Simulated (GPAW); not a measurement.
A run of GPAW 26.7.0:

The input run.py:

```python
from ase import Atoms
from ase.filters import FrechetCellFilter
from ase.io import write
from ase.optimize import LBFGS
from gpaw import GPAW, PW

atoms = Atoms(['Ta', 'Ta', 'S', 'S', 'S', 'S'],
              cell=[[3.3385202152, 0.0, 0.0],
                    [-1.6692601076, 2.8912433174, 0.0],
                    [0.0, 0.0, 12.55107349]],
              scaled_positions=[[0.0, 0.0, 0.75],
                                [0.0, 0.0, 0.25],
                                [0.3333333333, 0.6666666667, 0.37346722],
                                [0.6666666667, 0.3333333333, 0.87346722],
                                [0.6666666667, 0.3333333333, 0.62653278],
                                [0.3333333333, 0.6666666667, 0.12653278]],
              pbc=True)

calc = GPAW(mode=PW(600),
            xc='MGGA_X_MS2+GGA_C_REGTPSS',
            kpts={'size': (6, 6, 2), 'gamma': True},
            occupations={'name': 'fermi-dirac', 'width': 0.05},
            nbands=45,
            convergence={'density': 1e-06, 'energy': 1e-06, 'eigenstates': 1e-10},
            maxiter=150,
            txt='gpaw.txt')
atoms.calc = calc
opt = LBFGS(FrechetCellFilter(atoms), trajectory='relax.traj', logfile='-')
done = opt.run(fmax=0.02, steps=40)
calc.write('gs.gpw')
write('result.traj', atoms)
print('Converged:', done)
print('Cell:', atoms.cell.cellpar().round(4))
print('Volume:', round(atoms.get_volume(), 4))
print(atoms.get_scaled_positions().round(5))
```

Potentials or basis: GPAW PAW data sets (gpaw-data 1.2.1), pw.

Run with:

```console
$ OMP_NUM_THREADS=1 python run.py
```

Hardware: 1 thread of Arm Neoverse V1, on a shared host.

Q: Estimate the wall time of this run.

A: Run time: 40 min on 1 thread of Arm Neoverse V1, with other jobs on the host, peak memory 2 GiB. Counts: scf iterations 211, plane waves 4095, bands 45, k points 14, ion steps 12.
